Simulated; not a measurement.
**Stress against strain in Mg$_{2}$Si**

```
CELL_PARAMETERS angstrom
0.00000 3.19500 3.19500
3.19500 0.00000 3.19500
3.19500 3.19500 0.00000
ATOMIC_POSITIONS crystal
Mg 0.25000 0.25000 0.25000
Mg 0.75000 0.75000 0.75000
Si 0.00000 0.00000 0.00000
```

Atoms are numbered in the order listed.

The cell comes from COD entry 9009039, which wasn't checked; take it as a given geometry. It differs from other determinations.

Computed with DFT, LDA, all-electron LAPW, scalar-relativistic.

Numerical set-up: a Γ-centred 11×11×11 k mesh, Fermi–Dirac smearing of 0.05 eV, basis error target 1 meV/atom, no spin polarisation.

The strain is applied along the Cartesian axes of the cell as listed (the other components stay zero). Fractional coordinates are held (clamped ions).

σ is the change of stress from the unstrained cell, whose pressure is -3.20 GPa (positive in compression); in σ tension is positive, so slopes are stress–strain coefficients at that pressure.

Only quantities that a quadratic follows smoothly over the whole series are listed; rougher ones are left out.

| εxx = εyy | σzz (GPa) | σxx (GPa) |
| --- | --- | --- |
| -0.0200 | -0.74 | -2.65 |
| -0.0100 | -0.34 | -1.26 |
| 0.0000 | 0.00 | 0.00 |
| 0.0200 | 0.56 | 2.18 |

(1) Fit the series and read off the stiffness at zero strain.

(2) One run, at εxx = εyy = 0.0100, is withheld. Predict its row.

Results:

(1) Least-squares fits y = p0 + p1 x + p2 x² to the rows give σzz (GPa): p1 = 32.4, p2 = -230; σxx (GPa): p1 = 121, p2 = -590. So 2 C12 = 32 GPa and C11 + C12 = 121 GPa.

(2) The fits give 0.30, 1.15; the run gave 0.30, 1.15.

Run times: 5 timed runs behind this (inputs of 3 atoms) took 9.2 to 37 s of wall time each (median 9.5 s), on one thread of Intel Xeon 6975P-C (Granite Rapids) or Intel Xeon at 2.5 GHz (Skylake/Cascade Lake). Launch command: `dft run input.yaml --threads 1 --pin off --max-ram 4096MiB --backend cpu --events-out ev --progress --plain --runs-dir out`. The hosts were shared with other jobs. The program was a development build.
